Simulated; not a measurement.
Au:

```
Au
1.0
     2.90000    0.00000    0.00000
    -1.45000    2.51147    0.00000
     0.00000    0.00000    4.88000
Au
2
Direct
  0.66667 0.33333 0.25000
  0.33333 0.66667 0.75000
```

This isn't the form of Au at room conditions, which is fcc.

Base run:

| Property | Result |
| --- | --- |
| Program | unnamed code |
| Functional | PBEsol |
| Potentials or basis | all-electron LAPW, scalar-relativistic |
| Cutoff | 245 eV |
| Density cutoff | 980 eV |
| Basis error allowed | 0.001 eV/atom |
| k mesh | 11 × 11 × 6 |
| Occupations | fermi-dirac, width 0.05 eV |
| Spin | no spin polarisation |

Its results: pressure -6.5 GPa.

After a change of settings the same cell gave: pressure -1.7 GPa. Which change was it?
A. functional from PBEsol to r2SCAN
B. k mesh from 11 × 11 × 6 to 8 × 8 × 4
C. functional from PBEsol to LDA

A.

Not every run made on this cell is shown here.

Run times: 4 timed runs behind this (inputs of 2 atoms) took 42 to 55 s of wall time each, on one thread of AMD EPYC (Zen 3) or Arm Neoverse V1. The hosts were shared with other jobs. The program was a development build.
